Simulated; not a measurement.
# SiNi3: equation of state with PBEsol

SiNi3:

```
Ni Si
1.0
     3.54200    0.00000    0.00000
     0.00000    3.54200    0.00000
     0.00000    0.00000    3.54200
Ni Si
3 1
Direct
  0.50000 0.50000 0.00000
  0.50000 0.00000 0.50000
  0.00000 0.50000 0.50000
  0.00000 0.00000 0.00000
```

* Program: an electronic-structure code
* Task: equation of state
* Functional: PBEsol
* Potentials or basis: built-in PAW
* Cutoff: 420 eV
* Density cutoff: 1680 eV
* k mesh: 8 × 8 × 8
* Occupations: fermi-dirac, width 0.05 eV
* Spin: collinear spin, ferromagnetic start
* Starting moments: [1.0, 1.0, 1.0, 0.0] μB

```yaml
Equilibrium_volume: "10.37 Å³/atom (rough: see the caveat)"
Bulk_modulus: 241 GPa (rough)
```

Energy against volume, from the lowest point:
```tsv
volume (Å³/atom)	energy (meV/atom)
10.443	0.00
10.665	5.72
10.887	17.51
11.109	34.66
11.331	56.54
11.554	82.59
11.776	112.33
```

All runs of the series together: 41 s on 2 threads of Arm Neoverse V1, on a shared host.

Caveat: the minimum lies near or beyond the end of the volumes run.
